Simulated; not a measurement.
# Which metal conducts best in a thin wire?

Plane-wave DFT, PBE, scalar-relativistic PAW potentials, cutoff 420 eV, no spin-orbit coupling; no spin polarisation. Relaxed crystals; Boltzmann transport at 300 K with one relaxation time τ for all states, on bands interpolated from the mesh shown (Fermi–Dirac smearing 0.15 eV in the self-consistent run).

```tsv
metal	k mesh	σ/τ xx, yy, zz (10²⁰ Ω⁻¹ m⁻¹ s⁻¹)	N(E_F) (states eV⁻¹ nm⁻³, both spins)
TaRu (Pm-3m)	14×14×14	7.86, 7.86, 7.86	114.2
Pt (Fm-3m)	20×20×20	14.71, 14.71, 14.71	137.2
Au (Fm-3m)	20×20×20	15.58, 15.58, 15.58	16.2
TiAl₂ (Cmmm)	10×10×10	3.05, 2.15, 1.75	26.3
AlRu (Pm-3m)	14×14×14	12.01, 12.01, 12.01	61.5
```

Q: Get the Fermi velocity and ρλ of each, along its best-conducting axis, without knowing τ.

A: The trace of σ/τ is e²N(E_F)⟨v²⟩, which gives the root mean square velocity. With ρ = 1/((σ/τ)τ) and λ = vτ the time drops out: ρλ = v/(σ/τ).
| metal | v (10⁵ m/s) | ρλ (10⁻¹⁶ Ω m²) |
| --- | --- | --- |
| Pt (Fm-3m) | 4.48 | 3.0 |
| TaRu (Pm-3m) | 3.59 | 4.6 |
| AlRu (Pm-3m) | 6.05 | 5.0 |
| Au (Fm-3m) | 13.40 | 8.6 |
| TiAl₂ (Cmmm) | 4.06 | 13.3 |

ρλ measures the inverse of the Fermi surface's area in k space (1/(ρλ) = e²S_F/(12π³ħ) for an isotropic metal), not the velocity: slow d electrons on a large surface can match fast s electrons. Copper's value in the literature is about 6.7×10⁻¹⁶ Ω m².

Q: How much resistivity do surfaces and grain boundaries add in a square wire 10 nm wide, with diffuse surfaces, grains as wide as the wire and a reflection coefficient of 0.3?

A: In the common approximations to Fuchs–Sondheimer and Mayadas–Shatzkes, Δρ = ρλ [3(1 − p)/(4d) + 3R/(2D(1 − R))], with specularity p = 0, R = 0.3, and width d and grain size D both 10 nm, so Δρ = ρλ × 1.39×10⁸ m⁻¹: Pt (Fm-3m) 4.2 μΩ cm, TaRu (Pm-3m) 6.4 μΩ cm, AlRu (Pm-3m) 7.0 μΩ cm, Au (Fm-3m) 12.0 μΩ cm, TiAl₂ (Cmmm) 18.5 μΩ cm. The rise is smallest in Pt (Fm-3m). The wire's resistivity is this plus the bulk value, which needs phonon and disorder scattering and wasn't computed, so a small ρλ is needed but not enough: a wire metal must also be stable, stay ordered and resist electromigration and oxidation. One τ for all states gives, as a rule, a lower ρλ than one λ would, by some tens of per cent where velocities vary over the Fermi surface, which flatters d metals against copper, and the values hang on the mesh; the best axis of an anisotropic metal needs oriented grains, and the mean velocity understates λ along it.

Spin-orbit coupling, left out, matters for the members with heavy elements.

Cost: about 25 core-minutes for the runs cited, on Arm Neoverse V1, Intel Xeon Platinum 8488C (Sapphire Rapids), AMD EPYC 7R43 (Zen 3) and other processors (shared hosts).